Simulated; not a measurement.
# Nb3Si (Pm-3m): reference runs

How does Nb3Si come out in PBE? The cell is run as given.

Program: an electronic-structure code. These are calculated values, not measurements. Logs are shortened: lines on timing, memory, paths and dates and some standing lists are left out, and cuts for length are marked.

## 1. Starting point

The structure is cubic, space group Pm-3m (No. 221). Conventional cell: a = 4.220 Å, b = 4.220 Å, c = 4.220 Å, α = 90.00°, β = 90.00°, γ = 90.00°. Nb (site symmetry 4/mmm) is surrounded by 8 Nb at 2.98 Å and 4 Si at 2.98 Å. Around Si (site symmetry m-3m) lie 12 Nb at 2.98 Å.

## 2. Single point, PBE

input.yaml reads:

```yaml
crystal:
  lattice:
    - [4.22, 0.0, 0.0]
    - [0.0, 4.22, 0.0]
    - [0.0, 0.0, 4.22]
  atoms:
    - { symbol: Nb, position: [0.5, 0.5, 0.0] }
    - { symbol: Nb, position: [0.5, 0.0, 0.5] }
    - { symbol: Nb, position: [0.0, 0.5, 0.5] }
    - { symbol: Si, position: [0.0, 0.0, 0.0] }
kpoints:
  mp_grid: { grid: [6, 6, 6] }
scf:
  occupations: { method: fermi_dirac, width: 0.05 }
hamiltonian:
  xc: pbe
  pseudopotentials: { kind: all_electron, lapw: { basis_error: 0.001 } }
output:
  forces: true
  stress: true
  eigenvalues: true
  populations: true
```

Potentials or basis: all-electron LAPW, scalar-relativistic.

The run is started by

```console
$ dft run input.yaml --threads 2 --pin off --max-ram 6144MiB --backend cpu --events-out ev --progress --plain --runs-dir out
```

What it wrote:

```text
Warning: RAYON_NUM_THREADS=2 ignored (pool sized by the plan → 2); use --threads N
Nb: projections on atomic orbitals take those of the free atom 1s2 2s2 2p6 3s2 3p6 3d10 4s2 4p6 4d4 5s1, of charge +0.00 (hamiltonian.pseudopotentials.projection_atoms)
Si: projections on atomic orbitals take those of the free atom 1s2 2s2 2p6 3s2 3p2, of charge +0.00 (hamiltonian.pseudopotentials.projection_atoms)
LAPW: plane waves up to 7.273 Å⁻¹, error target 1.0e-3 eV per atom; small_component_spin mean_spin; Si in spheres of 1.492 Å, 12 of its electrons in bands, Dirac shells []; Nb in spheres of 1.492 Å, 23 of its electrons in bands, Dirac shells [] (how accurate: hamiltonian.pseudopotentials.lapw.basis_error, Limitations)
Engine: dft, x86_64-unknown-linux-gnu
Pseudopotentials: kind: all_electron
Pseudopotential: Nb, LAPW, valence charge 23, lapw/all_electron/scalar/gaussian/Nb, Koelling and Harmon's equation, gaussian nucleus
Pseudopotential: Si, LAPW, valence charge 12, lapw/all_electron/scalar/gaussian/Si, Koelling and Harmon's equation, gaussian nucleus
Functional definition: PBE
  parameter kappa = 0.804
  parameter beta = 0.06672455060314922
  exchange = pbe_x(kappa = kappa, mu = beta*pi^2/3)
  correlation = pbe_c(beta = beta)
Crystal: 4 atoms, lattice volume = 75.151 Å³
Basis set: ecut = 201.5099358321496 eV, 461 PW (Γ), exchange–correlation at level 2
Bands: 49, of which v1, the nominal top of the filled ones, is band 41 counted from 1 (40 counted from 0)
Symmetry: 48 space group operations
Space group: Pm-3m (ITA 221), of the structure as read, at distance tolerance 4.2e-5 Å
k-points: 20 of 216
Non-local potential: Nb, projectors of the file, none
Non-local potential: Si, projectors of the file, none
Initial density: superposition of atomic densities (chi_scale 0.1, normalization cell, long waves kept (reshape's long-wave potential 0.00 eV rms))
Initial wavefunctions: plane waves of lowest kinetic energy (no species holds an atomic orbital)
Functional: x = pbe(κ = 0.804, μ = 0.2195149727645171), c = pbe(β = 0.06672455060314922)
iter 1 solved again at ethr=2.04e-3 eV; its pass at ethr=1.00e-1 eV (dr2=1.66e0 eV) is discarded
SCF iter   1: F=—  HF=-319731.859094 eV  |F-HF|=—  |Δ(HF+E_count)|=         —  Δρ=4.28e-2  dr2=1.66e0  ethr=2.04e-3  ⟨swp⟩=2.0  Hψ=6345  notcnv=0
preconditioner: auto → Kerker (q_TF=auto, 2.763 Å⁻¹)  [metal: Δε(μ)=0.027 eV  Ē_g=5.386 eV  σ=0.050 eV  W_gap=0.13  n_scr=26 (ndim 8)  ℏωp=18.7 eV  f_vac=0.000  D(μ)=5.29/eV (n_scr^D=56)]
SCF iter   2: F=—  HF=-319730.060480 eV  |F-HF|=—  |Δ(HF+E_count)|=    1.80e0  Δρ=1.71e-2  dr2=2.53e-1  ethr=2.04e-3  ⟨swp⟩=2.5  Hψ=3170  notcnv=0
SCF iter   3: F=—  HF=-319730.006192 eV  |F-HF|=—  |Δ(HF+E_count)|=         —  Δρ=1.16e-2  dr2=1.23e-1  ethr=3.13e-4  ⟨swp⟩=2.0  Hψ=3048  notcnv=0
the basis was enlarged: its passes take 1.3 MiB over the memory plan, 2 of 2 planned eigensolver slots
SCF iter   4: F=—  HF=-319729.993181 eV  |F-HF|=—  |Δ(HF+E_count)|=   1.30e-2  Δρ=4.21e-3  dr2=2.00e-2  ethr=1.52e-4  ⟨swp⟩=2.0  Hψ=2774  notcnv=0
SCF iter   5: F=—  HF=-319729.994379 eV  |F-HF|=—  |Δ(HF+E_count)|=   1.20e-3  Δρ=1.19e-3  dr2=2.28e-3  ethr=2.47e-5  ⟨swp⟩=2.0  Hψ=3005  notcnv=0
SCF iter   6: F=—  HF=-319729.994130 eV  |F-HF|=—  |Δ(HF+E_count)|=   2.49e-4  Δρ=3.93e-4  dr2=2.78e-4  ethr=2.82e-6  ⟨swp⟩=2.0  Hψ=3000  notcnv=0
SCF iter   7: F=—  HF=-319729.994097 eV  |F-HF|=—  |Δ(HF+E_count)|=   3.28e-5  Δρ=1.10e-4  dr2=3.18e-5  ethr=3.43e-7  ⟨swp⟩=2.0  Hψ=3000  notcnv=0
iter 8 solved again at ethr=1.12e-9 eV; its pass at ethr=3.93e-8 eV (dr2=9.11e-7 eV) is discarded
SCF iter   8: F=—  HF=-319729.994087 eV  |F-HF|=—  |Δ(HF+E_count)|=   9.49e-6  Δρ=3.31e-5  dr2=9.09e-7  ethr=1.12e-9  ⟨swp⟩=2.0  Hψ=5002  notcnv=0
SCF iter   9: F=—  HF=-319729.994087 eV  |F-HF|=—  |Δ(HF+E_count)|=   3.46e-7  Δρ=1.52e-5  dr2=1.61e-7  ethr=1.12e-9  ⟨swp⟩=2.4  Hψ=3008  notcnv=0
SCF iter  10: F=—  HF=-319729.994087 eV  |F-HF|=—  |Δ(HF+E_count)|=   1.01e-7  Δρ=6.83e-6  dr2=6.28e-8  ethr=1.99e-10  ⟨swp⟩=2.9  Hψ=3029  notcnv=0
SCF iter  11: F=-319729.994087 eV  HF=-319729.994087 eV  |F-HF|=1.09e-8  |Δ(HF+E_count)|=   4.59e-8  Δρ=2.91e-6  dr2=9.40e-9  ethr=7.75e-11  ⟨swp⟩=2.0  Hψ=3000  notcnv=0
SCF 1 converged in 11 iterations: F = -319729.994087 eV  dr2 = 9.40e-9
SCF converged after 11 iterations
Free energy (F): -319729.994087 eV
Harris-Foulkes:  -319729.994087 eV  (|F-HF|=1.09e-8)
Internal energy: -319729.948589 eV  (E = F + TS)
E sigma→0 (E₀):  -319729.971338 eV
Entropy (-TS):   -0.045498 eV (-11.374 meV/atom)
Fermi energy:    16.579957 eV
--- Per-component energies (eV) ---
  E_band       = -6175.329517
  E_kinetic    = 330514.680719
  E_xc         = -10284.415846
  E_electrostatic = -639960.213462  (all electrons and nuclei)
  E_smearing   = -0.045498  (= −TS)
  E_closure    = 0.000000  (closes the sum)
  E_atoms      = -319693.501253  (free atoms, spherical and without spin; not in F)
  Σ components = -319729.994087   (vs F -319729.994087, Δ=0.00e0)
  Basis errors (estimates in eV, not in F): energy 1.5e-4 per atom: plane waves 1.2e-4 (6.2e-5 summed), levels above the bands 9.4e-38, relativity 4.8e-8, radial functions 2.9e-5, core shells 1.1e-6; eigenvalues (radial functions only) 1.3e-6; not estimated: angular momenta, meshes, grids; target (lapw.basis_error) 1.0e-3; muffin-tin radii Si 1.492 Å, Nb 1.492 Å
--- Forces (eV/Å), atoms counted from 1 ---
  atom   1  Nb     0.00000000    -0.00000000     0.00000000
  atom   2  Nb    -0.00000000     0.00000000     0.00000000
  atom   3  Nb     0.00000000     0.00000000     0.00000000
  atom   4  Si    -0.00000000     0.00000000     0.00000000
  max |Σ_I F_I| component: 1.64e-31 eV/Å
--- Stress (GPa, compression-positive) ---
      -15.409152       0.000000       0.000000
        0.000000     -15.409152       0.000000
        0.000000       0.000000     -15.409152
  P = ⅓ Tr σ = -15.4092 GPa (-154.092 kbar)
--- Band table (eV; the first three rows and the last of 20) ---
  k-point 0: bands = ["-176.1055", "-176.1055", "-176.1055", "-176.1040", "-176.1040", "-176.1040", "-176.0800", "-176.0800", "-176.0800", "-176.0726", "-176.0726", "-176.0726", "-176.0726", "-176.0726", "-176.0726", "-117.4214", "-73.4668", "-73.4668", "-73.4668", "-38.1921", "-38.0018", "-38.0018", "-14.5442", "-14.5442", "-14.5442", "-14.0976", "-14.0976", "-14.0976", "-13.7492", "-13.7492", "-13.7492", "7.5183", "12.2543", "13.8445", "13.8445", "14.1653", "14.1653", "14.1653", "16.2305", "16.2305", "16.2305", "18.0134", "18.0134", "18.0134", "20.0108", "20.0108", "20.0403", "21.1272", "21.7861"]
  k-point 1: bands = ["-176.1055", "-176.1055", "-176.1055", "-176.1040", "-176.1040", "-176.1040", "-176.0800", "-176.0800", "-176.0800", "-176.0726", "-176.0726", "-176.0726", "-176.0726", "-176.0726", "-176.0726", "-117.4214", "-73.4668", "-73.4668", "-73.4668", "-38.1809", "-38.0131", "-38.0017", "-14.5150", "-14.5150", "-14.5004", "-14.1082", "-14.1082", "-14.1021", "-13.8066", "-13.7706", "-13.7706", "7.7520", "12.4739", "13.4328", "14.1473", "14.1546", "14.1546", "14.2856", "16.0683", "16.0683", "16.1172", "17.7455", "18.5994", "18.5994", "19.5729", "20.0205", "20.6196", "20.6720", "20.9384"]
  k-point 2: bands = ["-176.1055", "-176.1055", "-176.1055", "-176.1040", "-176.1040", "-176.1040", "-176.0800", "-176.0800", "-176.0800", "-176.0726", "-176.0726", "-176.0726", "-176.0726", "-176.0726", "-176.0726", "-117.4214", "-73.4668", "-73.4668", "-73.4668", "-38.1520", "-38.0421", "-38.0014", "-14.4433", "-14.4433", "-14.3801", "-14.1422", "-14.1422", "-14.1111", "-13.9538", "-13.8134", "-13.8134", "8.3478", "12.1255", "13.3342", "14.0528", "14.0528", "14.5825", "14.9334", "16.2273", "16.2273", "16.4552", "17.1753", "18.5221", "18.7372", "18.7372", "19.3849", "20.1585", "20.2028", "20.7855"]
  k-point 19: bands = ["-176.1055", "-176.1055", "-176.1055", "-176.1040", "-176.1040", "-176.1040", "-176.0800", "-176.0800", "-176.0800", "-176.0726", "-176.0726", "-176.0726", "-176.0726", "-176.0726", "-176.0726", "-117.4214", "-73.4668", "-73.4668", "-73.4668", "-38.0640", "-38.0640", "-38.0640", "-14.7481", "-14.5248", "-14.5248", "-14.5248", "-13.8352", "-13.8352", "-13.8352", "-13.7275", "-13.7275", "8.7116", "13.6426", "13.6426", "13.6426", "14.6524", "14.6524", "14.6524", "16.5428", "16.5428", "16.5428", "17.8664", "17.8664", "17.8664", "18.1826", "18.7728", "18.7728", "19.3019", "21.2013"]
--- Löwdin populations: 4 sites ---
  site symbol       q [e]
     0     Nb     40.8376
     1     Nb     40.8376
     2     Nb     40.8376
     3     Si     14.3097
  spilling = 0.001296 (of n_electrons = 137.000000)
```

It took 24 s on 2 threads of Intel Xeon at 2.50GHz (Skylake/Cascade Lake), shared host; peak memory 0.43 GiB.

Results:

| Item | Value |
| --- | --- |
| Free energy | -319729.9941 eV |
| Pressure | -15.4 GPa |
| Band gap on the k mesh | none (metal or under the smearing width) |
| Loewdin charges | Nb +0.16; Si -0.31 e |

Caveat: so large a pressure means that the cell lies far from this level's equilibrium, or that cutoff or potentials fall short.
